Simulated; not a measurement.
MnIr:

```
CELL_PARAMETERS angstrom
2.72590 0.00000 0.00000
0.00000 2.72590 0.00000
0.00000 0.00000 3.64300
ATOMIC_POSITIONS crystal
Ir 0.00000 0.00000 0.00000
Mn 0.50000 0.50000 0.50000
```

Base run:

* Program: an electronic-structure code
* Functional: PBEsol
* Potentials or basis: built-in PAW
* Cutoff: 420 eV
* Density cutoff: 1680 eV
* k mesh: 10 × 10 × 7
* Occupations: fermi-dirac, width 0.05 eV
* Spin: collinear spin, ferromagnetic start
* Starting moments: [0.6, 4.0] μB

Its results: band gap on the k mesh none (metal or under the smearing width); pressure -20.2 GPa; net moment 1.56 μB per cell; site moments Ir -0.13; Mn +1.69 μB.

Question: The run is repeated on the same cell with these changes: functional from PBEsol to BLYP. What comes out?

Answer: Band gap on the k mesh none (metal or under the smearing width); pressure 1.3 GPa; net moment 1.55 μB per cell; site moments Ir -0.11; Mn +1.67 μB.

BLYP binds less tightly than PBEsol, so the same cell stands under more pressure.

Caveats: the PAW data sets come from PBE, with cores solved anew for the run's functional, which leaves a small shift of forces and pressure; the potentials were made for another functional, which shifts forces and pressure (some runs).

Not every run made on this cell is shown here.

Wall-clock times with 2 atoms in the input: PBEsol band structure, 8.3 s on 2 threads of Arm Neoverse V2; BLYP band structure, 18 s on 2 threads of Intel Xeon at 2.5 GHz (Skylake/Cascade Lake). The times give a sense of scale, and aren't a controlled comparison. The hosts were shared, so the times are rough. The program was a development build.
